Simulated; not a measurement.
The calculation used DFT r2SCAN, scalar-relativistic, plane waves, PAW. Settings: cutoff 500 eV, Γ-centred meshes no coarser than 0.19 Å⁻¹ for metals and 0.3 Å⁻¹ for insulators (2π included), Gaussian smearing.

Temperature and zero-point effects are left out. The comparison covers the computed candidates alone. For metals, differences of a few meV/atom aren't resolved. No run is spin-polarised.

3 distinct structures were compared, and 2 of them are shown here.

Problem. Order these relaxed structures of TiRh₃ by energy, lowest first, with the energy over the lowest of them.
A.

```cif
data_structure
_symmetry_space_group_name_H-M 'Fm-3m'
_symmetry_Int_Tables_number 225
_cell_length_a 6.1256
_cell_length_b 6.1256
_cell_length_c 6.1256
_cell_angle_alpha 90.000
_cell_angle_beta 90.000
_cell_angle_gamma 90.000
_cell_volume 229.85
loop_
_atom_site_label
_atom_site_type_symbol
_atom_site_symmetry_multiplicity
_atom_site_Wyckoff_symbol
_atom_site_fract_x
_atom_site_fract_y
_atom_site_fract_z
_atom_site_occupancy
Ti1 Ti 4 a 0.00000 0.00000 0.00000 1
Rh1 Rh 4 b 0.50000 0.00000 0.00000 1
Rh2 Rh 8 c 0.25000 0.75000 0.75000 1
```

B.

```cif
data_structure
_symmetry_space_group_name_H-M 'Pm-3m'
_symmetry_Int_Tables_number 221
_cell_length_a 3.8206
_cell_length_b 3.8206
_cell_length_c 3.8206
_cell_angle_alpha 90.000
_cell_angle_beta 90.000
_cell_angle_gamma 90.000
_cell_volume 55.77
loop_
_atom_site_label
_atom_site_type_symbol
_atom_site_symmetry_multiplicity
_atom_site_Wyckoff_symbol
_atom_site_fract_x
_atom_site_fract_y
_atom_site_fract_z
_atom_site_occupancy
Ti1 Ti 1 a 0.00000 0.00000 0.00000 1
Rh1 Rh 3 c 0.00000 0.50000 0.50000 1
```

Solution. B (0 meV/atom), A (390 meV/atom).

Cost: 6 of the runs behind this (r2SCAN cell relaxation) took 35 s to 2.2 min of wall time each (median 82 s), on 1 to 2 threads of Arm Neoverse V1 or Arm Neoverse V2 (where recorded). Launch command of the longest: `dft run input.yaml --threads 1 --pin off --max-ram 3072MiB --backend cpu --events-out ev --progress --plain --runs-dir out`. Some hosts were shared with other jobs. The program was a development build.
